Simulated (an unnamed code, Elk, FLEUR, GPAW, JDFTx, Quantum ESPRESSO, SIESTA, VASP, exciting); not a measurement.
## One calculation of SrO, 10 ways

```
CELL_PARAMETERS angstrom
0.00000 2.56630 2.56630
2.56630 0.00000 2.56630
2.56630 2.56630 0.00000
ATOMIC_POSITIONS crystal
Sr 0.50000 0.50000 0.50000
O 0.00000 0.00000 0.00000
```

Alike in all runs: task band structure; functional PBEsol; k mesh 9 × 9 × 9; occupations fermi-dirac, width 0.05 eV; no spin polarisation; no spin-orbit coupling. Pressure is positive in compression and, in plane waves, holds the error of the finite cutoff, which the unnamed code's Pulay term estimates and takes out. Gaps are the smaller of the mesh's and the band path's.

```tsv
program and potentials	plane-wave cutoff (eV)	notes	band gap (eV)	pressure (GPa)
FLEUR, all-electron, FLAPW	-	-	3.20	-
Elk, all-electron APW+lo	-	-	3.21	-
SIESTA, files PseudoDojo sr-pbesol-0.4.1-standard, DZP (energy shift 0.003 Ry; two zetas on semicore shells; d shell added on Sr)	-	atomic basis	3.14	0.04
JDFTx, PseudoDojo-SR-PBEsol-0.4.1-standard with smoothed tails	1143	-	3.21	-
unnamed code, PAW datasets made for the crystal	300	-	3.20	-0.55
GPAW, PAW data sets generated for this functional	800	-	3.25	0.02
Quantum ESPRESSO, PseudoDojo 0.4.1 SR PBEsol standard	1143	-	?	?
VASP, PBE PAW files O, Sr_sv, 520 eV	520	potentials made for PBE	3.15	0.07
exciting, all-electron LAPW+lo, shipped species files, valence relativity iora*	-	-	3.21	-
unnamed code, all-electron LAPW, scalar-relativistic	-	-	3.20	-0.55
```

**Question.** Estimate from the other rows what the run with Quantum ESPRESSO, PseudoDojo 0.4.1 SR PBEsol standard gave.

**Answer.** Band gap 3.21 eV; pressure -0.75 GPa. The other rows, which needn't bracket it: band gap 3.14 to 3.25; pressure -0.55 to 0.07.

Time and hardware: PBEsol band structure in the unnamed code (2 runs), 6.5 to 7.9 s each on one thread. The times give a sense of scale. The hosts were shared, so the times are rough. The unnamed code was a development build. The version of Quantum ESPRESSO was 7.5.
